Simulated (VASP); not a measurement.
YC2:

```
CELL_PARAMETERS angstrom
-1.83855 1.83855 3.09410
1.83855 -1.83855 3.09410
1.83855 1.83855 -3.09410
ATOMIC_POSITIONS crystal
Y 0.00000 0.00000 0.00000
C 0.60490 0.60490 0.00000
C 0.39510 0.39510 0.00000
```

Base run:

| Quantity | Value |
| --- | --- |
| Program | VASP 6.6.1 |
| Functional | r2SCAN |
| Potentials or basis | VASP PAW PBE potentials, release 64 (Y_sv, C) |
| Cutoff | 520 eV |
| k mesh | 10 × 10 × 10 |
| Occupations | fermi-dirac, width 0.05 eV |
| Spin | no spin polarisation |

Its results: band gap on the k mesh none (metal or under the smearing width); pressure -0.4 GPa; largest force 0.176 eV/Å.

The run is repeated on the same cell with these changes: hubbard terms from none to Y d U = 6 eV. What comes out?

Band gap on the k mesh none (metal or under the smearing width); pressure 10.8 GPa; largest force 0.213 eV/Å.

Caveats: the PAW data sets were made with another functional, which shifts forces and pressure a little; U without spin polarisation on a metal has little footing (some runs); the U is typed as a test and isn't derived for this compound (some runs).

Wall-clock times with 3 atoms in the input: r2SCAN+U single point, 4.5 min; r2SCAN single point, 4.7 min. They ran on one MPI rank of AMD EPYC 9R45 (Zen 5). Launch command: `mpirun -np 1 vasp_std > vasp.out`. Each time covers all that its run computed. The hosts were shared, so the times are rough.
